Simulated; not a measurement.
**EuAl2Ge2**

Level of theory: DFT, PBE, scalar-relativistic, collinear spin; plane waves to 420 eV with PAW datasets, 8×8×4 k-mesh, Gaussian smearing of 0.05 eV. The datasets are the program's generated set soft_2.

```cif
data_structure
_symmetry_space_group_name_H-M 'P 1'
_symmetry_Int_Tables_number 1
_cell_length_a 4.2578
_cell_length_b 4.2578
_cell_length_c 7.1176
_cell_angle_alpha 90.000
_cell_angle_beta 90.000
_cell_angle_gamma 120.000
_cell_volume 111.75
loop_
_atom_site_label
_atom_site_type_symbol
_atom_site_fract_x
_atom_site_fract_y
_atom_site_fract_z
_atom_site_occupancy
Eu1 Eu 0.00000 0.00000 0.00000 1
Al1 Al 0.33333 0.66667 0.63182 1
Al2 Al 0.66667 0.33333 0.36818 1
Ge1 Ge 0.33333 0.66667 0.26286 1
Ge2 Ge 0.66667 0.33333 0.73714 1
```

The chain of runs began from a measured cell (COD), expanded in volume.

The geometry is fixed. Moments are started on Eu in several ways. q is the propagation vector of an order in a doubled cell, in units of this cell's reciprocal vectors; doubled cells take an equivalent mesh or are counted from a ferromagnetic run in the same cell, unless said otherwise. Energies count from the first row, the state in which the cell was relaxed.

The starts:
- ferromagnetic
- no spin polarisation
- antiparallel, q = (0, 0, 1/2)
- antiparallel, q = (0, 1/2, 0)
- antiparallel, q = (0, 1/2, 1/2)

Q: Which start ends lowest?

A: Lowest, alike within 0.5 meV/atom: ferromagnetic; antiparallel, q = (0, 0, 1/2).

```csv
start,largest typed moment (μB),ΔE (meV/atom),gap on the mesh (eV),P (GPa),final spin moments (μB)
ferromagnetic,7.00,0.0,metal,0.0,Eu 6.71
no spin polarisation,0.00,1409.2,metal,-1.9,none
"antiparallel, q = (0, 0, 1/2)",7.00,0.0,metal,0.1,"Eu 6.73, -6.73"
"antiparallel, q = (0, 1/2, 0)",7.00,2.9,metal,0.1,"Eu 6.71, -6.71"
"antiparallel, q = (0, 1/2, 1/2)",7.00,3.4,metal,0.1,"Eu 6.71, -6.71"
```

The next distinct energy lies only 2.9 meV/atom above the lowest at one geometry; relaxing each state, or a finer mesh, could change the order.

The program noted a lower state or an instability beside: antiparallel, q = (0, 1/2, 0); antiparallel, q = (0, 1/2, 1/2). The lower rows of the table may be what it saw.

The atoms aren't at rest in: no spin polarisation (forces up to 0.19 eV/Å), so relaxing would lower that row.

The program marks the state without spin polarisation as possibly unstable.

The row without spin polarisation prices the pairing of the open shell's electrons, not a magnetic ordering energy.

Only orders that fit these small cells were tried, so the real crystal's order may be another.

Without a U the 4f levels of Eu lie too near the Fermi level, so their share of the states there, and what hangs on it, is overstated. Spin–orbit coupling, which matters for such heavy elements, is left out. Site moments are of spin, integrated over atomic spheres.

The state of the open shells isn't shown to be the lowest.

Timing: 7 of the runs behind this (inputs of 5 to 10 atoms) needed 8.1 s to 1.7 min of wall time each (median 30 s), on 4 threads of Arm Neoverse V2. For example: PBE single point (5 runs, 5 to 10 atoms), 8.1 s to 1.7 min each; PBE cell relaxation (5 atoms), 30 s. Launch command: `dft run input.yaml --threads 4 --pin off --max-ram 7168MiB --backend cpu --events-out ev --progress --plain --runs-dir out`. Each time covers all that its run computed. The hosts were shared with other jobs. The program was a development build.
